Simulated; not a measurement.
Space group Fm-3m (No. 225). a = 7.832 Å, b = 7.832 Å, c = 7.832 Å, α = 90.00°, β = 90.00°, γ = 90.00°
```tsv
atom	site	symmetry	x	y	z
Rb	8c	-43m	0.2500	0.7500	0.7500
S	4a	m-3m	0.0000	0.0000	0.0000
```

Equation of state of this Rb₂S structure (not necessarily the ground state), with shape and atoms relaxed at each volume where symmetry leaves them free. The calculation used DFT PBE, scalar-relativistic, plane waves, PAW.

Settings: cutoff 420 eV, Γ-centred mesh 6×6×6 on the computed 3-atom cell, Gaussian smearing of 0.02 eV; no spin polarisation.

```csv
V (Å³/atom),E − E(largest V) (meV/atom),P (GPa),gap on mesh (eV)
35.235,19.28,2.66,2.24
36.437,2.53,1.83,2.17
37.638,-8.43,1.12,2.10
38.839,-14.48,0.52,2.03
40.040,-16.38,0.00,1.96
41.242,-14.74,-0.43,1.90
42.443,-10.09,-0.80,1.84
44.044,0.00,-1.21,1.76
```

Q: Fit a third-order Birch–Murnaghan equation to E(V).

A: V0 = 40.05 Å³/atom, B0 = 16 GPa, B0' = 4.4.

Cost: 8 runs of about 0.39 core-minutes in all, on Intel Xeon Platinum 8488C (Sapphire Rapids) (shared hosts).